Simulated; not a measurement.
Debugging a convergence test of the plane-wave cutoff of InAs, space group Fm-3m (unnamed code through its Python package).

The script, `inas.py`:
```python
"""Cutoff test for InAs."""

import csv

import dft as az

structure = (
    az.Lattice.from_parameters(4.069122, 4.069122, 4.069122, alpha=60.0, beta=60.0, gamma=60.0)
    .atom("In", [0.5, 0.5, 0.5])
    .atom("As", [0.0, 0.0, 0.0])
)

base = structure.calculation()
base = base.functional("pbesol")
base = base.kpoints(6)
base = base.scf(tolerance=1e-09)
base = base.occupations("fixed")
base = base.band_table()

rows = []
for value in [250, 325, 400, 475, 550, 625]:
    summary = base.basis(value).run(threads=1, backend="cpu").report
    rows.append((value, summary["free_energy_ev"] / len(summary["lattice"]["sites"]), summary["n_iterations"], summary["gap_by_band_count_ev"], summary["n_pw"]))

with open("ecut.csv", "w", newline="") as handle:
    writer = csv.writer(handle)
    writer.writerow(["cutoff (eV)", "F/atom (eV)", "iterations", "gap by band count (eV)", "plane waves"])
    writer.writerows([round(v, 5) if isinstance(v, float) else v for v in row] for row in rows)

# differences from the last row
for row in rows[:-1]:
    shift = 1000 * (row[1] - rows[-1][1])
    print(f"{row[0]}: {shift:+.2f} meV/atom" + ("  (within 5 meV)" if abs(shift) < 5 else ""))
```

```console
$ python inas.py
DeckWarning: basis.ecutwfc = 250 eV is below the records' recommended 420 eV, and the density's cutoff is lower with it unless basis.ecutrho_ratio is high enough to keep the records' density cutoff: compare with a run at a higher cutoff
RunWarning: iter 1: σ=0 fill of 14 bands saw a band overlap (occupied 10.1668 eV > unoccupied 7.5007 eV) — on an unconverged iterate often a transient of an unconverged empty band; one that stands at [...]
RunWarning: a fill by count may have filled part of one level: at k-index 0 the highest filled band, 9.586404 eV, and the lowest empty band, 9.586404 eV, stand 5.329e-15 eV apart, within the solve's [...]
RunWarning: the bands overlap at the fill by count (14 filled at each k-point of a channel): the highest filled level, 10.167890 eV at k-index 8, stands 2.6672 eV over the lowest empty one, 7.500647 [...]
DeckWarning: basis.ecutwfc = 325 eV is below the records' recommended 420 eV, and the density's cutoff is lower with it unless basis.ecutrho_ratio is high enough to keep the records' density cutoff: compare with a run at a higher cutoff
DeckWarning: basis.ecutwfc = 400 eV is below the records' recommended 420 eV, and the density's cutoff is lower with it unless basis.ecutrho_ratio is high enough to keep the records' density cutoff: compare with a run at a higher cutoff
250: +772.25 meV/atom
325: +15.98 meV/atom
400: +1.53 meV/atom  (within 5 meV)
475: +0.40 meV/atom  (within 5 meV)
550: +0.16 meV/atom  (within 5 meV)
```
(Warnings from the package without file and line, shortened, repeats left out.)

No error stopped it. What is wrong with the input all the same?

The fault: fixed occupations, though the bands overlap at this level of theory. Mended:

```diff
--- before
+++ after
@@ -16,4 +16,3 @@
 base = base.scf(tolerance=1e-09)
-base = base.occupations("fixed")
-base = base.band_table()
+base = base.occupations("fermi_dirac", width=0.1)
 
@@ -22,3 +21,3 @@
     summary = base.basis(value).run(threads=1, backend="cpu").report
-    rows.append((value, summary["free_energy_ev"] / len(summary["lattice"]["sites"]), summary["n_iterations"], summary["gap_by_band_count_ev"], summary["n_pw"]))
+    rows.append((value, summary["free_energy_ev"] / len(summary["lattice"]["sites"]), summary["n_iterations"], summary["n_pw"]))
 
@@ -26,3 +25,3 @@
     writer = csv.writer(handle)
-    writer.writerow(["cutoff (eV)", "F/atom (eV)", "iterations", "gap by band count (eV)", "plane waves"])
+    writer.writerow(["cutoff (eV)", "F/atom (eV)", "iterations", "plane waves"])
     writer.writerows([round(v, 5) if isinstance(v, float) else v for v in row] for row in rows)
```

With that change:

```console
$ python inas.py
DeckWarning: basis.ecutwfc = 250 eV is below the records' recommended 420 eV, and the density's cutoff is lower with it unless basis.ecutrho_ratio is high enough to keep the records' density cutoff: compare with a run at a higher cutoff
DeckWarning: basis.ecutwfc = 325 eV is below the records' recommended 420 eV, and the density's cutoff is lower with it unless basis.ecutrho_ratio is high enough to keep the records' density cutoff: compare with a run at a higher cutoff
DeckWarning: basis.ecutwfc = 400 eV is below the records' recommended 420 eV, and the density's cutoff is lower with it unless basis.ecutrho_ratio is high enough to keep the records' density cutoff: compare with a run at a higher cutoff
250: +773.40 meV/atom
325: +15.97 meV/atom
400: +1.51 meV/atom  (within 5 meV)
475: +0.40 meV/atom  (within 5 meV)
550: +0.16 meV/atom  (within 5 meV)
```
(Warnings from the package without file and line.)

File `ecut.csv` afterwards:
```csv
cutoff (eV),F/atom (eV),iterations,plane waves
250,-5168.51272,9,411
325,-5169.27014,9,609
400,-5169.2846,9,893
475,-5169.28572,9,1139
550,-5169.28596,9,1411
625,-5169.28611,9,1687
```

Caveats:
- For a metal this k-point mesh is coarse: on a finer one energies can move by several to tens of meV an atom and pressures by half a GPa or more, differences at one mesh by less.
- This is a high-temperature or high-pressure form, not the ambient phase.
- The structure comes from a database of computed cells and needn't be a stable or known phase.
- Shifts are counted from the last row, which is itself no proven limit.
- By the engine's processor time: 5.1 s on 1 thread of Intel(R) Xeon(R) Processor @ 2.30GHz (shared host), peak memory 0.51 GiB.
